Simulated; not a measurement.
# SiO2 (P6_422): a series of runs, part 2 of 2

## 4. Single point, PBE

Contents of input.yaml:

```yaml
crystal:
  lattice:
    - [5.0605222284, 0.0, 0.0]
    - [-2.5302611142, 4.3825408062, 0.0]
    - [0.0, 0.0, 5.54135331]
  atoms:
    - { symbol: Si, position: [0.5, 0.0, 0.0] }
    - { symbol: Si, position: [0.5, 0.5, 0.6666666667] }
    - { symbol: Si, position: [0.0, 0.5, 0.3333333333] }
    - { symbol: O, position: [0.20860537, 0.79139463, 0.1666666667] }
    - { symbol: O, position: [0.20860537, 0.41721074, 0.5] }
    - { symbol: O, position: [0.41721074, 0.20860537, 0.8333333333] }
    - { symbol: O, position: [0.79139463, 0.20860537, 0.1666666667] }
    - { symbol: O, position: [0.79139463, 0.58278926, 0.5] }
    - { symbol: O, position: [0.58278926, 0.79139463, 0.8333333333] }
hamiltonian:
  xc: pbe
  pseudopotentials: { kind: paw }
kpoints:
  mp_grid: { grid: [6, 6, 5] }
scf:
  occupations: { method: fermi_dirac, width: 0.05 }
basis:
  ecutwfc: "350 eV"
output:
  forces: true
  stress: true
  eigenvalues: true
```

Potentials or basis: built-in PAW.

The run is started by

```sh
> dft run input.yaml --threads 4 --pin off --max-ram 11264MiB --backend cpu --events-out ev --progress --plain --runs-dir out
```

What it wrote:

```text
Warning: basis.ecutwfc = 350 eV is below the records' recommended 420 eV, and the density's cutoff is lower with it unless basis.ecutrho_ratio is high enough to keep the records' density cutoff: compare with a run at a higher cutoff
Warning: RAYON_NUM_THREADS=4 ignored (pool sized by the plan → 4); use --threads N
Engine: dft, aarch64-unknown-linux-gnu
Pseudopotentials: kind: paw
Pseudopotential: Si, paw, valence charge 4, recommended cutoff 420 eV (normal), Si.paw
Pseudopotential: O, paw, valence charge 6, recommended cutoff 420 eV (normal), O.paw
Functional definition: PBE
  parameter kappa = 0.804
  parameter beta = 0.06672455060314922
  exchange = pbe_x(kappa = kappa, mu = beta*pi^2/3)
  correlation = pbe_c(beta = beta)
Crystal: 9 atoms, lattice volume = 122.896 Å³
Basis set: ecut = 350 eV, 1871 PW (Γ), exchange–correlation on 64×64×72 points (8 copies of the dense FFT grid, shifted against one another)
Bands: 33, of which v1, the nominal top of the filled ones, is band 24 counted from 1 (23 counted from 0)
Symmetry: 12 space group operations
Space group: P6422 (ITA 181), of the structure as read, at distance tolerance 5.0e-5 Å
[... 36 lines left out ...]
  E_ewald      = -1758.766989
  E_smearing   = -0.000000  (= −TS)
  E_closure    = -0.000000  (closes the sum)
  Σ components = -5321.610140   (vs F -5321.610140, Δ=0.00e0)
--- Forces (eV/Å), atoms counted from 1 ---
  atom   1  Si    -0.00000000    -0.00000000     0.00000000
  atom   2  Si    -0.00000000    -0.00000000    -0.00000000
  atom   3  Si     0.00000000     0.00000000    -0.00000000
  atom   4  O     -0.21387663     0.12348173     0.00000000
  atom   5  O      0.00000000    -0.24696346     0.00000000
  atom   6  O     -0.21387663    -0.12348173    -0.00000000
  atom   7  O      0.21387663    -0.12348173    -0.00000000
  atom   8  O      0.00000000     0.24696346     0.00000000
  atom   9  O      0.21387663     0.12348173     0.00000000
  max |Σ_I F_I| component: 5.55e-17 eV/Å
--- Stress (GPa, compression-positive) ---
        4.907224       0.000000      -0.000000
        0.000000       4.907224       0.000000
        0.000000       0.000000       4.843845
  P = ⅓ Tr σ = 4.8861 GPa (48.861 kbar)
--- Band table (eV; the first three rows and the last of 21) ---
  k-point 0: bands = ["-17.5782", "-16.1197", "-16.1197", "-15.5215", "-15.4725", "-15.4725", "-6.6968", "-6.6968", "-3.8625", "-3.5929", "-3.4987", "-3.4987", "-1.0309", "-1.0070", "-1.0070", "-0.7109", "0.1265", "0.1386", "0.1386", "0.8685", "0.8685", "1.3939", "1.3939", "1.6619", "7.5643", "10.8554", "10.8554", "11.0960", "11.0960", "11.9751", "12.9814", "14.0393"]
  k-point 1: bands = ["-17.5060", "-16.5576", "-15.7337", "-15.5164", "-15.4784", "-15.4705", "-7.4118", "-5.8142", "-3.9043", "-3.7980", "-3.7454", "-3.1255", "-1.0748", "-0.9542", "-0.8279", "-0.5971", "-0.0395", "0.0672", "0.1242", "0.3650", "0.9962", "1.2945", "1.7108", "1.7376", "7.9271", "10.6364", "10.7105", "10.9736", "11.5969", "12.2273", "12.7772", "13.9029"]
  k-point 2: bands = ["-17.2960", "-16.9681", "-15.5042", "-15.5007", "-15.4897", "-15.4706", "-7.8229", "-4.9344", "-4.2079", "-3.9763", "-3.9618", "-2.8480", "-0.9728", "-0.8324", "-0.6884", "-0.3508", "-0.3138", "-0.1062", "-0.1057", "0.0406", "0.7469", "1.5300", "1.8086", "1.8641", "8.8439", "9.9357", "10.4163", "11.3284", "12.0692", "12.2461", "12.8958", "13.7424"]
  k-point 20: bands = ["-17.0735", "-16.5330", "-16.3303", "-15.5303", "-15.5065", "-15.4953", "-6.3788", "-5.8408", "-4.9977", "-3.5845", "-3.2728", "-3.2705", "-1.3981", "-1.0456", "-1.0043", "-0.2582", "-0.1691", "-0.1287", "0.6198", "0.8257", "0.8929", "1.0902", "1.1367", "1.3607", "10.4554", "10.9897", "11.5298", "11.5873", "11.9342", "12.0982", "12.2140", "12.7448"]
```

Wall time 1.7 s (4 threads of Arm Neoverse V2, shared host); peak memory 0.36 GiB.

Results:

```yaml
Free_energy: -5321.6101 eV
Pressure: 4.9 GPa
Largest_force: 0.247 eV/Å
Band_gap_on_the_k_mesh: 5.70 eV, indirect (least direct gap 5.90 eV)
```

Forces on the atoms (eV/Å):
```
Si   0.000  0.000  0.000
Si   0.000  0.000  0.000
Si   0.000  0.000  0.000
O   -0.214  0.123  0.000
O    0.000 -0.247  0.000
O   -0.214 -0.123  0.000
O    0.214 -0.123  0.000
O    0.000  0.247  0.000
O    0.214  0.123  0.000
```

Levels at points of the mesh, in eV from the valence-band top:
| k point | band 22 | band 23 | band 24 | band 25 | band 26 | band 27 |
| --- | --- | --- | --- | --- | --- | --- |
| (0.00, 0.00, 0.00) | -0.47 | -0.47 | -0.20 | 5.70 | 8.99 | 8.99 |
| (0.00, -0.50, 0.00) | -1.00 | -0.35 | -0.01 | 7.77 | 8.59 | 9.67 |

Caveat: odd divisions of the mesh miss points on the zone boundary, where band edges often lie, so the gap on the mesh can be too wide; the pressure holds a Pulay correction of +5.9 GPa for the finite cutoff; the cutoff lies under the one recommended for these potentials.

## 5. Single point, PBE

input.yaml: that of step 4 with these lines changed.

```diff
@@ -19,7 +19,5 @@
 kpoints:
-  mp_grid: { grid: [6, 6, 5] }
+  mp_grid: { grid: [5, 5, 4] }
 scf:
   occupations: { method: fermi_dirac, width: 0.05 }
-basis:
-  ecutwfc: "350 eV"
 output:
@@ -28 +26,5 @@
   eigenvalues: true
+  write_density: true
+  write_potential: true
+  elf: true
+  volumetric_format: npy
```

Potentials or basis: built-in PAW.

The run is started by

```sh
> dft run input.yaml --threads 4 --pin off --max-ram 11264MiB --backend cpu --events-out ev --progress --plain --runs-dir out
```

What it wrote:

```text
Warning: RAYON_NUM_THREADS=4 ignored (pool sized by the plan → 4); use --threads N
[... 9 set-up lines as earlier in the session ...]
Crystal: 9 atoms, lattice volume = 122.896 Å³
Basis set: ecut = 420 eV, 2449 PW (Γ), exchange–correlation on 72×72×80 points (8 copies of the dense FFT grid, shifted against one another)
Bands: 33, of which v1, the nominal top of the filled ones, is band 24 counted from 1 (23 counted from 0)
[... 2 set-up lines as earlier in the session ...]
k-points: 15 of 100
[... 7 set-up lines as earlier in the session ...]
Functional: x = pbe(κ = 0.804, μ = 0.2195149727645171), c = pbe(β = 0.06672455060314922)
SCF iter   1: F=—  HF=-5322.137355 eV  |F-HF|=—  |Δ(HF+E_count)|=         —  Δρ=1.62e-3  dr2=2.04e-3  ethr=1.77e-3  ⟨swp⟩=6.6  Hψ=2686  notcnv=0  defer=8
preconditioner: auto → Resta (q_TF=auto, 2.333 Å⁻¹)  ε∞=2.9  [insulator: Δε(μ)=5.710 eV  Ē_g=16.847 eV  σ=0.050 eV  W_gap=1.00  n_scr=22 (ndim 8)  ℏωp=23.2 eV  f_vac=0.192  D(μ)=0.00/eV (n_scr^D=0)  ε∞_Penn≈2.9]
SCF iter   2: F=—  HF=-5322.139399 eV  |F-HF|=—  |Δ(HF+E_count)|=   2.04e-3  Δρ=5.86e-4  dr2=1.74e-4  ethr=4.26e-6  ⟨swp⟩=2.5  Hψ=1023  notcnv=0  defer=18
SCF iter   3: F=—  HF=-5322.139795 eV  |F-HF|=—  |Δ(HF+E_count)|=   3.97e-4  Δρ=2.36e-4  dr2=3.93e-5  ethr=3.62e-7  ⟨swp⟩=2.7  Hψ=846  notcnv=0  defer=18
SCF iter   4: F=—  HF=-5322.139828 eV  |F-HF|=—  |Δ(HF+E_count)|=   3.27e-5  Δρ=4.06e-5  dr2=1.75e-6  ethr=8.20e-8  ⟨swp⟩=2.1  Hψ=759  notcnv=0  defer=18
SCF iter   5: F=—  HF=-5322.139830 eV  |F-HF|=—  |Δ(HF+E_count)|=   1.80e-6  Δρ=8.26e-6  dr2=1.37e-7  ethr=3.65e-9  ⟨swp⟩=2.9  Hψ=916  notcnv=0  defer=18
SCF iter   6: F=-5322.139830 eV  HF=-5322.139830 eV  |F-HF|=7.39e-9  |Δ(HF+E_count)|=   1.76e-7  Δρ=1.79e-6  dr2=6.06e-9  ethr=2.08e-10  ⟨swp⟩=15.3  Hψ=3572  notcnv=0
SCF 1 converged in 6 iterations: F = -5322.139830 eV  dr2 = 6.06e-9
SCF converged after 6 iterations
Free energy (F): -5322.139830 eV
Harris-Foulkes:  -5322.139830 eV  (|F-HF|=7.39e-9)
Internal energy: -5322.139830 eV  (E = F + TS)
E sigma→0 (E₀):  -5322.139830 eV
Fermi energy:    4.786059 eV
--- Per-component energies (eV) ---
  E_band       = -243.133117
  E_kinetic    = 1210.040980
  E_local      = -3181.885533  (includes V_loc(G=0)·N_el)
  E_nonlocal   = 361.098412
  E_hartree    = 1154.882762
  E_xc         = -612.918844
  E_vxc        = -711.432313  (∫ρ·V_xc dr)
  E_paw        = -2494.606321  (= ΣΔE_a)
  E_vpaw       = -230.735880  (= ΣTr[D̂ρ^β])
  E_aug_tail   = 0.015703  (compensation charges beyond the density's cutoff)
  E_ewald      = -1758.766989
  E_smearing   = -0.000000  (= −TS)
  E_closure    = -0.000000  (closes the sum)
  Σ components = -5322.139830   (vs F -5322.139830, Δ=0.00e0)
--- Forces (eV/Å), atoms counted from 1 ---
  atom   1  Si     0.00000000     0.00000000    -0.00000000
  atom   2  Si     0.00000000     0.00000000     0.00000000
  atom   3  Si     0.00000000     0.00000000     0.00000000
  atom   4  O     -0.21449056     0.12383619     0.00000000
  atom   5  O      0.00000000    -0.24767237     0.00000000
  atom   6  O     -0.21449056    -0.12383619     0.00000000
  atom   7  O      0.21449056    -0.12383619    -0.00000000
  atom   8  O      0.00000000     0.24767237     0.00000000
  atom   9  O      0.21449056     0.12383619     0.00000000
  max |Σ_I F_I| component: 5.55e-17 eV/Å
--- Stress (GPa, compression-positive) ---
        5.010962       0.000000      -0.000000
        0.000000       5.010962      -0.000000
       -0.000000      -0.000000       4.918487
  P = ⅓ Tr σ = 4.9801 GPa (49.801 kbar)
--- Band table (eV; the first three rows and the last of 15) ---
  k-point 0: bands = ["-17.5624", "-16.1016", "-16.1016", "-15.5023", "-15.4529", "-15.4529", "-6.6898", "-6.6898", "-3.8577", "-3.5878", "-3.4921", "-3.4921", "-1.0285", "-1.0015", "-1.0015", "-0.7049", "0.1333", "0.1418", "0.1418", "0.8708", "0.8708", "1.3987", "1.3987", "1.6678", "7.5775", "10.8594", "10.8594", "11.0990", "11.0990", "11.9810", "12.9886", "14.0417", "15.0008"]
  k-point 1: bands = ["-17.4500", "-16.6483", "-15.6383", "-15.4947", "-15.4613", "-15.4511", "-7.5441", "-5.5832", "-3.9224", "-3.8507", "-3.8295", "-3.0350", "-1.0636", "-0.9164", "-0.7852", "-0.5398", "-0.1234", "0.0338", "0.1069", "0.2385", "0.9121", "1.3747", "1.7351", "1.7890", "8.1291", "10.5694", "10.5805", "11.0192", "11.7613", "12.3686", "12.6425", "13.8816", "14.3382"]
  k-point 2: bands = ["-17.1287", "-17.1287", "-15.4774", "-15.4774", "-15.4513", "-15.4497", "-7.8712", "-4.5370", "-4.5370", "-3.9815", "-3.9815", "-2.7991", "-0.8729", "-0.8729", "-0.6661", "-0.2722", "-0.2722", "-0.2171", "-0.2171", "0.0255", "0.7152", "1.5657", "1.8533", "1.8533", "9.4073", "9.4073", "10.3829", "11.6709", "11.6709", "12.4015", "13.3245", "13.3245", "13.9474"]
  k-point 14: bands = ["-17.0682", "-16.5626", "-16.2522", "-15.5103", "-15.4854", "-15.4733", "-6.4473", "-5.8166", "-4.9400", "-3.4975", "-3.4125", "-3.2240", "-1.3927", "-1.1890", "-0.8452", "-0.3263", "-0.2385", "0.0390", "0.6616", "0.7832", "0.9535", "1.0310", "1.1468", "1.3767", "10.4465", "11.2009", "11.2895", "11.6127", "11.6694", "12.1387", "12.2735", "12.8950", "13.0458"]
```

It took 2.2 s on 4 threads of Arm Neoverse V2, shared host; peak memory 0.39 GiB.

What came out:

| Property | Result |
| --- | --- |
| Free energy | -5322.1398 eV |
| Pressure | 5.0 GPa |
| Largest force | 0.248 eV/Å |
| Band gap on the k mesh | 5.72 eV, indirect (least direct gap 5.91 eV) |

Forces in eV/Å, atoms in the order of the input:
```
Si   0.000  0.000  0.000
Si   0.000  0.000  0.000
Si   0.000  0.000  0.000
O   -0.214  0.124  0.000
O    0.000 -0.248  0.000
O   -0.214 -0.124  0.000
O    0.214 -0.124  0.000
O    0.000  0.248  0.000
O    0.214  0.124  0.000
```

Stress tensor (GPa, compression positive):
```
5.01 0.00 0.00
0.00 5.01 0.00
0.00 0.00 4.92
```

Caveat: odd divisions of the mesh miss points on the zone boundary, where band edges often lie, so the gap on the mesh can be too wide; the pressure holds a Pulay correction of +0.6 GPa for the finite cutoff. A k mesh can miss the band edges.

## 6. The runs side by side

| task | level | cell | k mesh | cutoff (eV) | gap on the mesh (eV) | pressure (GPa) | relaxed volume (Å³/atom) | largest force (eV/Å) |
| --- | --- | --- | --- | --- | --- | --- | --- | --- |
| relaxation of cell and atoms | RPBE | relaxed | 6 × 6 × 5 | 420 | 5.64 | 0.0 | 14.26 | - |
| relaxation of cell and atoms | r2SCAN+D3(BJ) | relaxed | 6 × 6 × 5 | 500 | 6.31 | 0.0 | 13.57 | - |
| single point | PBE | as given | 6 × 6 × 5 | 350 | 5.70 | 4.9 | - | 0.25 |
| single point | PBE | as given | 5 × 5 × 4 | 420 | 5.72 | 5.0 | - | 0.25 |

Alike in all rows: potentials or basis built-in PAW; no spin polarisation; smearing fermi-dirac 0.05 eV.

Caveats: odd divisions of the mesh miss points on the zone boundary, where band edges often lie, so the gap on the mesh can be too wide; the plane-wave basis is chosen anew once the cell has moved, so the energies of steps on either side of that aren't comparable (some runs); the PAW data sets come from PBE, with cores solved anew for the run's functional, which leaves a small shift of forces and pressure (some runs); the dispersion damping was fitted for another functional or another form of the correction (some runs); the pressure holds a Pulay correction of +5.9 GPa for the finite cutoff (some runs); the cutoff lies under the one recommended for these potentials (some runs).

Absolute energies hang on the potentials; compare differences alone.
